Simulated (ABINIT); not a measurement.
Here is an ABINIT 10.8.3 (patched build) calculation.

File run.abi:

```
# Pseudopotentials
pp_dirpath "./"
pseudos "27_Co_17_1.6_2.2_pbe_n_v1.0.psp8, 22_Ti_12_2.0_2.8_pbe_n_v1.0.psp8"

# Structure
acell 3*1.0 Angstrom
rprim
     3.5710000000     0.0000000000     0.0000000000
     0.0000000000     3.5710000000     0.0000000000
     0.0000000000     0.0000000000     3.5710000000
ntypat 2
znucl 27 22
natom 4
typat 1 1 1 2
xred
     0.5000000000     0.5000000000     0.0000000000
     0.5000000000     0.0000000000     0.5000000000
     0.0000000000     0.5000000000     0.5000000000
     0.0000000000     0.0000000000     0.0000000000

# Plane-wave basis
ecut 30.0

# k points
kptopt 1
ngkpt 5 5 5
nshiftk 1
shiftk 0.0 0.0 0.0

# Exchange and correlation
ixc 11

# Bands and occupations
nband 40
occopt 3
tsmear 0.05 eV

# Spin
nsppol 2
spinat
     0.0000000000     0.0000000000     2.0000000000
     0.0000000000     0.0000000000     2.0000000000
     0.0000000000     0.0000000000     2.0000000000
     0.0000000000     0.0000000000     1.0000000000

# SCF cycle
nstep 100
tolvrs 1.0e-10

# Output
iomode 3
prtwf 0
prtden 0
prteig 0
prtebands 0
prtvol 2
```

Potentials or basis: SPMS NC PBE v1.0.

Launch:

```console
$ abinit run.abi > log 2>&1
```

Q: What does it give for the band gap on the k mesh?

A: None (metal or under the smearing width).

Q: Predict the site moments.

A: Co +1.01; Ti -0.37 μB.

Q: Estimate the pressure.

A: 5.1 GPa.

Q: Estimate the net moment.

A: 2.34 μB per cell.

Caveat: small starting moments can end in a higher magnetic state in this program.

A run of the PBE single point behind this (4 atoms in its input) took 1.8 min on one thread of Arm Neoverse V1. The host was shared, so the time is rough.
